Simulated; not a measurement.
Predict the output of the script below (unnamed code's Python interface).

`mg3zno4_mass.py`:
```python
"""Band curvature masses of Mg3ZnO4."""

import dft as az
import numpy as np

FUNCTIONAL = "pbesol"
VDW = "D4"
ECUT = 530
KSPACING = 0.36
MAX_ITERATIONS = 100
N_EMPTY = 8
FILLING = "fixed"


def main() -> None:
    xtal = (
        az.Lattice.of((3.023002, -4.276707, 0.0), (3.023002, 4.276707, 0.0), (0.0, 0.0, 3.028076))
        .atom("Mg", (0.5, 0.5, 0.0))
        .atom("Mg", (0.0, 0.5, 0.5))
        .atom("Mg", (0.5, 0.0, 0.5))
        .atom("Zn", (0.0, 0.0, 0.0))
        .atom("O", (0.253177, 0.746823, 0.0))
        .atom("O", (0.744074, 0.744074, 0.5))
        .atom("O", (0.255926, 0.255926, 0.5))
        .atom("O", (0.746823, 0.253177, 0.0))
    )

    setup = (
        xtal.calculation()
        .functional(FUNCTIONAL, dispersion=VDW)
        .pseudopotentials("paw")
        .basis(ECUT)
        .accuracy("medium")
        .kpoints(spacing=KSPACING)
        .mixing("anderson")
        .scf(max_iterations=MAX_ITERATIONS, extra_bands=N_EMPTY)
        .occupations(FILLING)
    )
    # step 1: where the edges lie on the mesh
    res = setup.band_table().run(threads=1, pin="off")
    report = res.report
    levels = np.array(report["eigenvalues_ev"])
    filled = round(report["n_electrons"] / 2)
    edges = {"top filled band": (filled - 1, levels[:, filled - 1].argmax()), "lowest empty band": (filled, levels[:, filled].argmin())}
    gap = levels[:, filled].min() - levels[:, filled - 1].max()
    print(f"gap on the mesh {gap:.3f} eV")
    if gap <= 0.05:
        print("no gap: band-edge masses have no meaning here")
        edges = {}
    reciprocal = 2 * np.pi * np.linalg.inv(res.lattice.cell_ang).T
    step = 0.006  # 1/A

    # m/m_e = (hbar^2/m_e) / (d2E/dk2), with hbar^2/m_e = 7.61996 eV A^2
    # a slope that is not zero means that the extremum lies off this mesh point
    pairs = [(0, 1), (0, 2), (1, 2)]
    moves = [sign * axis for axis in np.eye(3) for sign in (-1, 1)]
    moves += [s1 * np.eye(3)[i] + s2 * np.eye(3)[j] for i, j in pairs for s1 in (1, -1) for s2 in (1, -1)]
    for name, (band, index) in edges.items():
        together = int(np.sum(np.abs(levels[index] - levels[index, band]) < 2e-3))
        print(name, "at k =", np.round(report["kpoints_frac"][index], 4), f"E = {levels[index, band]:.4f} eV, degeneracy {together}")
        centre = np.array(report["kpoints_frac"][index]) @ reciprocal
        points = [centre] + [centre + step * move for move in moves]
        table = setup.band_structure(points, intervals=1, cartesian=True).run(threads=1, pin="off").band_structure().channels[0].eigenvalues_ev
        if together > 1:
            level = np.flatnonzero(np.abs(levels[index] - levels[index, band]) < 2e-3)
            along = (table[1, level] + table[2, level] - 2 * table[0, level]) / step ** 2
            print("  degenerate level, no single mass tensor; masses of its branches along x:", np.round(7.61996 / along, 3), "m_e")
            continue
        e = table[:, band]
        hessian = np.diag((e[1:7:2] + e[2:7:2] - 2 * e[0]) / step ** 2)
        for (i, j), (pp, pm, mp, mm) in zip(pairs, e[7:].reshape(3, 4)):
            hessian[i, j] = hessian[j, i] = (pp - pm - mp + mm) / (4 * step ** 2)
        curvatures, axes = np.linalg.eigh(hessian)
        slope = (e[2:7:2] - e[1:7:2]) / (2 * step)
        print("  slope (eV A):", np.round(slope, 3) + 0.0, "" if np.abs(slope).max() < 0.05 else "- no extremum here, so these are local curvatures and no band-edge masses")
        for curvature, axis in zip(curvatures, axes.T):
            print(f"  principal mass {7.61996 / curvature:8.3f} m_e along", np.round(axis, 2) + 0.0)


if __name__ == "__main__":
    main()
```

```console
$ python mg3zno4_mass.py
gap on the mesh 3.064 eV
top filled band at k = [ 0.  -0.5  0. ] E = 8.0758 eV, degeneracy 1
  slope (eV A): [0. 0. 0.]
  principal mass   -0.573 m_e along [-0.57  0.82  0.  ]
  principal mass   -5.364 m_e along [0. 0. 1.]
  principal mass  -11.487 m_e along [0.82 0.57 0.  ]
lowest empty band at k = [0. 0. 0.] E = 11.1400 eV, degeneracy 1
  slope (eV A): [0. 0. 0.]
  principal mass    0.290 m_e along [0. 0. 1.]
  principal mass    0.288 m_e along [0. 1. 0.]
  principal mass    0.283 m_e along [-1.  0.  0.]
```

Reading the output:
- The settings weren't tested for convergence.
- Semilocal gaps usually lie well under measured ones.
- This cell is a computed structure, which may not be the phase found in nature.
- Gaps and levels are Kohn-Sham values on a finite set of k-points.
- The masses are finite-difference curvatures at extrema found on a coarse mesh, which needn't be the true band edges; a step that is long against the gap makes them too heavy. At a valence maximum the curvature is negative (the hole mass is its size); mixed signs mark a saddle. Spin-orbit coupling is left out, and light masses scale with the Kohn-Sham gap.
- The whole script took 22 s on 1 thread of Arm Neoverse V2, with other jobs on the host, peak memory 0.47 GiB.
